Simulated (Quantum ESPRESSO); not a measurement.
# TiNi (Pm-3m) in Quantum ESPRESSO: equation of state, part 2 of 2

Quantum ESPRESSO 7.5. The steps go on from the part before.

### Step 8. Single point, PBE, collinear spin, ferromagnetic start, 14.14 Å³/atom

Input file pw.in:

```
&CONTROL
  calculation = 'scf'
  prefix = 'pwscf'
  outdir = './tmp'
  pseudo_dir = './pseudo'
  tprnfor = .true.
  tstress = .true.
  disk_io = 'nowf'
/
&SYSTEM
  ibrav = 0
  nat = 2
  ntyp = 2
  ecutwfc = 55
  ecutrho = 440
  nbnd = 25
  occupations = 'smearing'
  smearing = 'fd'
  degauss = 0.00367493
  nspin = 2
  starting_magnetization(1) = 0.0556
  starting_magnetization(2) = 0.0833
/
&ELECTRONS
  conv_thr = 4d-10
  electron_maxstep = 120
  mixing_beta = 0.3
/
ATOMIC_SPECIES
Ni    58.6934 ni_pbe_v1.4.uspp.F.UPF
Ti    47.8670 ti_pbe_v1.4.uspp.F.UPF
CELL_PARAMETERS angstrom
   3.0466705404    0.0000000000    0.0000000000
   0.0000000000    3.0466705404    0.0000000000
   0.0000000000    0.0000000000    3.0466705404
ATOMIC_POSITIONS crystal
Ni     0.0000000000    0.0000000000    0.0000000000
Ti     0.5000000000    0.5000000000    0.5000000000
K_POINTS automatic
9 9 9 0 0 0
```

Potentials or basis: SSSP 1.3 efficiency PBE.

Command:

```bash
$ OMP_NUM_THREADS=1 pw.x -in pw.in > pw.out
```

pw.out:

```text
This program is part of the open-source Quantum ESPRESSO suite
     for quantum simulation of materials; please cite
[... 6 lines left out ...]
     using ibrav=0 with symmetry is DISCOURAGED, use correct ibrav instead

     Subspace diagonalization in iterative solution of the eigenvalue problem:
     a serial algorithm will be used

     G-vector sticks info
     --------------------
     sticks:   dense  smooth     PW     G-vecs:    dense   smooth      PW
     Sum        1161     577    177                29711    10443    1839

     Using Slab Decomposition

     bravais-lattice index     =            0
     lattice parameter (alat)  =       5.7574  a.u.
     unit-cell volume          =     190.8416 (a.u.)^3
     number of atoms/cell      =            2
     number of atomic types    =            2
     number of electrons       =        30.00
     number of Kohn-Sham states=           25
     kinetic-energy cutoff     =      55.0000  Ry
     charge density cutoff     =     440.0000  Ry
     scf convergence threshold =      4.0E-10
     mixing beta               =       0.3000
     number of iterations used =            8  plain     mixing
     Exchange-correlation=  SLA  PW   PBX  PBC
                           (   1   4   3   4   0   0   0)

     celldm(1)=   5.757373  celldm(2)=   0.000000  celldm(3)=   0.000000
     celldm(4)=   0.000000  celldm(5)=   0.000000  celldm(6)=   0.000000

     crystal axes: (cart. coord. in units of alat)
               a(1) = (   1.000000   0.000000   0.000000 )
               a(2) = (   0.000000   1.000000   0.000000 )
               a(3) = (   0.000000   0.000000   1.000000 )

     reciprocal axes: (cart. coord. in units 2 pi/alat)
               b(1) = (  1.000000  0.000000  0.000000 )
               b(2) = (  0.000000  1.000000  0.000000 )
               b(3) = (  0.000000  0.000000  1.000000 )

     PseudoPot. # 1 for Ni read from file:
     ni_pbe_v1.4.uspp.F.UPF
     Pseudo is Ultrasoft + core correction, Zval = 18.0
     Generated by new atomic code, or converted to UPF format
     Using radial grid of  865 points,  6 beta functions with:
                l(1) =   0
                l(2) =   0
                l(3) =   1
                l(4) =   1
                l(5) =   2
                l(6) =   2
     Q(r) pseudized with 10 coefficients,  rinner =    0.980   0.980   0.980
                                                       0.980   0.980

     PseudoPot. # 2 for Ti read from file:
[... 65 lines left out ...]
        k(   34) = (   0.3333333   0.4444444   0.4444444), wk =   0.0329218
        k(   35) = (   0.4444444   0.4444444   0.4444444), wk =   0.0109739

     Dense  grid:    29711 G-vectors     FFT dimensions: (  40,  40,  40)

     Smooth grid:    10443 G-vectors     FFT dimensions: (  27,  27,  27)

     Check: negative core charge=   -0.000010
     Generating pointlists ...
     new r_m :   0.3572 (alat units)  2.0567 (a.u.) for type    1
     new r_m :   0.3572 (alat units)  2.0567 (a.u.) for type    2

     Initial potential from superposition of free atoms

     starting charge      27.0000, renormalised to      30.0000

     negative rho (up, down):  7.420E-04 6.279E-04
     Starting wfcs are   23 randomized atomic wfcs +    2 random wfcs

     Self-consistent Calculation

     iteration #  1     ecut=    55.00 Ry     beta= 0.30
     Davidson diagonalization with overlap
     ethr =  1.00E-02,  avg # of iterations =  5.4

     negative rho (up, down):  1.923E-04 1.778E-04
[... 367 lines left out ...]
     iteration # 32     ecut=    55.00 Ry     beta= 0.30
     Davidson diagonalization with overlap
     ethr =  1.74E-12,  avg # of iterations =  2.1

     negative rho (up, down):  2.738E-04 2.738E-04

     Magnetic moment per site  (integrated on atomic sphere of radius R)
     atom   1 (R=0.357)  charge= 17.0236  magn=  0.0000
     atom   2 (R=0.357)  charge= 10.0259  magn=  0.0000

     End of self-consistent calculation

 ------ SPIN UP ------------

          k = 0.0000 0.0000 0.0000 (  1357 PWs)   bands (ev):

   -88.1918 -48.5799 -48.5799 -48.5799 -41.9691 -18.0885 -18.0885 -18.0885
     7.6665  11.6634  11.6634  13.4136  13.4136  13.4136  15.7007  15.7007
    17.6875  17.6875  17.6875  23.5529  23.5529  23.5529  29.7593  29.7593
    32.7125
[... 234 lines left out ...]
   -88.1902 -48.5884 -48.5884 -48.5884 -41.9016 -18.2653 -18.2650 -18.2650
    12.5242  12.6092  12.6092  13.1877  13.2369  13.2369  14.2267  14.2267
    18.0288  18.0288  21.1592  21.6700  22.6422  22.6422  24.8417  24.8417
    25.4487

 ------ SPIN DOWN ----------

          k = 0.0000 0.0000 0.0000 (  1357 PWs)   bands (ev):

   -88.1917 -48.5798 -48.5798 -48.5798 -41.9691 -18.0885 -18.0885 -18.0885
     7.6665  11.6635  11.6635  13.4136  13.4136  13.4136  15.7008  15.7008
    17.6875  17.6875  17.6875  23.5528  23.5528  23.5528  29.7594  29.7594
    32.7126
[... 234 lines left out ...]
   -88.1901 -48.5883 -48.5883 -48.5883 -41.9016 -18.2653 -18.2650 -18.2650
    12.5242  12.6092  12.6092  13.1877  13.2369  13.2369  14.2267  14.2267
    18.0289  18.0289  21.1592  21.6701  22.6422  22.6422  24.8417  24.8417
    25.4487

     the Fermi energy is    15.2819 ev

!    total energy              =    -462.58156237 Ry
     estimated scf accuracy    <          3.5E-11 Ry
     smearing contrib. (-TS)   =      -0.00230273 Ry
     internal energy E=F+TS    =    -462.57925964 Ry

     The total energy is F=E-TS. E is the sum of the following terms:
     one-electron contribution =    -265.17497811 Ry
     hartree contribution      =     146.94224028 Ry
     xc contribution           =     -53.53826870 Ry
     ewald contribution        =    -290.80825311 Ry

     total magnetization       =     0.00 Bohr mag/cell
     absolute magnetization    =     0.00 Bohr mag/cell

     convergence has been achieved in  32 iterations

     negative rho (up, down):  2.738E-04 2.738E-04

     Forces acting on atoms (cartesian axes, Ry/au):

     atom    1 type  1   force =     0.00000000    0.00000000    0.00000000
     atom    2 type  2   force =     0.00000000    0.00000000    0.00000000

     Total force =     0.000000     Total SCF correction =     0.000000

     Computing stress (Cartesian axis) and pressure

     negative rho (up, down):  2.738E-04 2.738E-04
          total   stress  (Ry/bohr**3)                   (kbar)     P=      -53.66
  -0.00036474   0.00000000   0.00000000          -53.66        0.00        0.00
   0.00000000  -0.00036474   0.00000000            0.00      -53.66        0.00
   0.00000000   0.00000000  -0.00036474            0.00        0.00      -53.66

=------------------------------------------------------------------------------=
   JOB DONE.
=------------------------------------------------------------------------------=
```

Hardware: 1 thread of Intel Xeon 6975P-C (Granite Rapids), shared host.

Results:

| Quantity | Value |
| --- | --- |
| Free energy | -6293.7428 eV |
| Pressure | -5.4 GPa |
| Band gap on the k mesh | none (metal or under the smearing width) |
| Net moment | 0.00 μB per cell |
| Absolute moment | 0.00 μB per cell |
| Valence electrons inside the program's atomic spheres | Ni 17.02; Ti 10.03 |

### Step 9. Equation of state, PBE, collinear spin, ferromagnetic start

Potentials or basis: SSSP 1.3 efficiency PBE.

No new run: the results of the series are fitted here.

Results:

```
Equilibrium volume                      : 13.65 Å³/atom
Bulk modulus                            : 159 GPa
Pressure derivative of the bulk modulus : 4.2
```

Energy against volume, from the lowest point:
| volume (Å³/atom) | energy (meV/atom) |
| --- | --- |
| 12.539 | 51.53 |
| 12.806 | 28.58 |
| 13.073 | 12.80 |
| 13.340 | 3.48 |
| 13.606 | 0.00 |
| 13.873 | 1.77 |
| 14.140 | 8.30 |
